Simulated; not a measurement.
input.yaml

```yaml
crystal:
  lattice:
    - [3.949713, 0.0, 0.0]
    - [0.0, 3.949713, 0.0]
    - [0.0, 0.0, 9.067505]
  atoms:
    - { symbol: Cu, position: [0.0, 0.0, 0.5] }
    - { symbol: Cu, position: [0.5, 0.5, 0.5] }
    - { symbol: Bi, position: [0.0, 0.5, 0.860179] }
    - { symbol: Bi, position: [0.5, 0.0, 0.139821] }
    - { symbol: Se, position: [0.5, 0.0, 0.672824] }
    - { symbol: Se, position: [0.0, 0.5, 0.327176] }
    - { symbol: O, position: [0.5, 0.5, 0.0] }
    - { symbol: O, position: [0.0, 0.0, 0.0] }
basis:
  ecutwfc: 420
kpoints:
  mp_grid: { grid: [10, 10, 4] }
hamiltonian:
  xc: pbe
scf:
  occupations: { method: gaussian, width: 0.01 }
output:
  forces: true
  stress: true
  eigenvalues: true
relax:
  adjacent_minimum: "off"
  f_tol: 0.005
  max_steps: 80
  cell: { stress_tol: 0.05 }
```

Run as
```bash
dft run input.yaml --threads 2 --pin off --max-ram 5120MiB --backend cpu --events-out ev --progress --plain --runs-dir out
```

Level of theory: DFT PBE, scalar-relativistic, plane waves, PAW.

Part of what the program printed, abridged (final results; tables in files aren't shown):

```
SCF 6 converged in 6 iterations: F = -50116.671371 eV  dr2 = 1.64e-11
SCF converged after 6 iterations
Free energy (F): -50116.671371 eV
Harris-Foulkes:  -50116.671371 eV  (|F-HF|=3.64e-11)
Internal energy: -50116.671371 eV  (E = F + TS)
E sigma→0 (E₀):  -50116.671371 eV
Fermi energy:    12.026058 eV
--- Per-component energies (eV) ---
  E_band       = -1673.035883
  E_kinetic    = 1788.225199
  E_local      = -20039.362298  (includes V_loc(G=0)·N_el)
  E_nonlocal   = 833.215393
  E_hartree    = 8895.704378
  E_xc         = -837.064208
  E_vxc        = -903.138254  (∫ρ·V_xc dr)
  E_paw        = -28808.543529  (= ΣΔE_a)
  E_vpaw       = -1143.388370  (= ΣTr[D̂ρ^β])
  E_aug_tail   = 0.003117  (compensation charges beyond the density's cutoff)
  E_ewald      = -11948.849423
  E_smearing   =  0.000000  (= −TS)
--- Forces (eV/Å), atoms counted from 1 ---
  atom   1  Cu     0.00000000     0.00000000     0.00000000
  atom   2  Cu     0.00000000     0.00000000     0.00000000
  atom   3  Bi     0.00000000     0.00000000    -0.00083811
  atom   4  Bi     0.00000000     0.00000000     0.00083811
  atom   5  Se     0.00000000     0.00000000     0.00047527
  atom   6  Se     0.00000000     0.00000000    -0.00047527
  atom   7  O      0.00000000     0.00000000     0.00000000
  atom   8  O      0.00000000     0.00000000     0.00000000
--- Stress (GPa, compression-positive) ---
       -0.014564       0.000000       0.000000
        0.000000      -0.014564       0.000000
        0.000000       0.000000       0.033975
  P = ⅓ Tr σ = 0.0016 GPa (0.016 kbar)
--- Band table (eV; the first three rows and the last of 63) ---
  k-point 0: bands = ["-99.8110", "-99.8085", "-57.2324", "-57.2324", "-57.2145", "-57.2145", "-57.1875", "-57.1842", "-35.7153", "-35.7153", "-35.7153", "-35.7153", "-35.7148", "-35.7148", "-35.7060", "-35.7059", "-35.7041", "-35.7041", "-12.0161", "-11.8498", "-11.8498", "-11.8447", "-11.8441", "-11.8175", "-11.8039", "-11.7902", "-11.7902", "-11.7802", "-8.1970", "-5.9221", "-1.9170", "-1.7151", "0.8906", "2.6664", "5.7035", "5.7035", "7.0026", "7.9145", "8.1638", "8.1638", "8.3125", "8.6231", "8.6231", "8.9605", "8.9605", "9.1235", "9.1356", "9.9760", "10.0331", "10.4227", "10.5866", "10.5866", "10.7811", "11.1112", "11.5550", "11.5550", "12.1903", "12.8571", "15.0199", "15.0199", "15.41 ...
  k-point 1: bands = ["-99.8110", "-99.8085", "-57.2324", "-57.2324", "-57.2145", "-57.2145", "-57.1875", "-57.1842", "-35.7153", "-35.7153", "-35.7153", "-35.7153", "-35.7148", "-35.7148", "-35.7060", "-35.7059", "-35.7041", "-35.7041", "-12.0161", "-11.8498", "-11.8498", "-11.8447", "-11.8441", "-11.8175", "-11.8039", "-11.7902", "-11.7902", "-11.7802", "-8.1968", "-5.9221", "-2.0489", "-1.5408", "0.7989", "2.7247", "5.7024", "5.7024", "6.9171", "8.0531", "8.2230", "8.2230", "8.3108", "8.5652", "8.5652", "8.9371", "8.9371", "9.0930", "9.1235", "10.0258", "10.0365", "10.4226", "10.5466", "10.5466", "10.7811", "11.1031", "11.7060", "11.7060", "12.2342", "12.5360", "14.6129", "14.6129", "15.4 ...
  k-point 2: bands = ["-99.8110", "-99.8085", "-57.2324", "-57.2324", "-57.2145", "-57.2145", "-57.1875", "-57.1842", "-35.7153", "-35.7153", "-35.7153", "-35.7153", "-35.7148", "-35.7148", "-35.7060", "-35.7059", "-35.7041", "-35.7041", "-12.0161", "-11.8498", "-11.8498", "-11.8447", "-11.8441", "-11.8175", "-11.8039", "-11.7902", "-11.7902", "-11.7802", "-8.1967", "-5.9221", "-2.1221", "-1.4216", "0.7075", "2.7795", "5.7014", "5.7014", "6.8452", "8.1919", "8.3094", "8.3282", "8.3282", "8.4575", "8.4575", "8.9179", "8.9179", "9.0352", "9.1235", "10.0398", "10.0679", "10.4226", "10.5150", "10.5150", "10.7811", "11.1541", "11.8613", "11.8613", "12.1580", "12.3191", "14.3163", "14.3163", "15.5 ...
  k-point 62: bands = ["-99.8097", "-99.8097", "-57.2341", "-57.2341", "-57.2130", "-57.2130", "-57.1858", "-57.1858", "-35.7155", "-35.7155", "-35.7153", "-35.7153", "-35.7146", "-35.7146", "-35.7054", "-35.7054", "-35.7042", "-35.7042", "-12.0031", "-12.0031", "-11.8312", "-11.8312", "-11.7950", "-11.7950", "-11.7890", "-11.7890", "-11.7802", "-11.7802", "-6.6507", "-6.6507", "-0.8282", "-0.8282", "0.2528", "0.2528", "5.6417", "5.6417", "6.9212", "6.9212", "7.2212", "7.2212", "7.6656", "7.6656", "8.5662", "8.5662", "9.2651", "9.2651", "9.4836", "9.4836", "9.8405", "9.8405", "10.0326", "10.0326", "10.2369", "10.2369", "10.9413", "10.9413", "13.4467", "13.4467", "14.3580", "14.3580", "14.816 ...
--- Relaxed structure (5 steps of the walk, 4 accepted, 1 SCFs on fresh bases) ---
  F+E_penalty+E_count = -50116.67137090 eV   max|allowed force component| = 8.381e-4 eV/Å   (the final SCF, on the basis selected at the relaxed cell)
  cell:  # Å, volume = 142.3292 Å³
    - [3.95369826, 0.0, 0.0]
    - [0.0, 3.95369826, 0.0]
    - [0.0, 0.0, 9.10514971]
  atoms:
    - { symbol: Cu, position: [0.0, 0.0, 0.50000000] }
    - { symbol: Cu, position: [0.49999999, 0.49999999, 0.50000000] }
    - { symbol: Bi, position: [0.0, 0.49999999, 0.86056736] }
    - { symbol: Bi, position: [0.49999999, 0.0, 0.13943263] }
    - { symbol: Se, position: [0.49999999, 0.0, 0.67247864] }
    - { symbol: Se, position: [0.0, 0.49999999, 0.32752135] }
    - { symbol: O, position: [0.49999999, 0.49999999, 0.0] }
    - { symbol: O, position: [0.0, 0.0, 0.0] }
```

The relaxation met its thresholds.

Time: 36 s on 2 threads of AMD EPYC 9B45 (Zen 5), with other jobs on the host, peak memory 0.84 GiB.

Spin–orbit coupling is left out, which can shift energies with elements as heavy as these.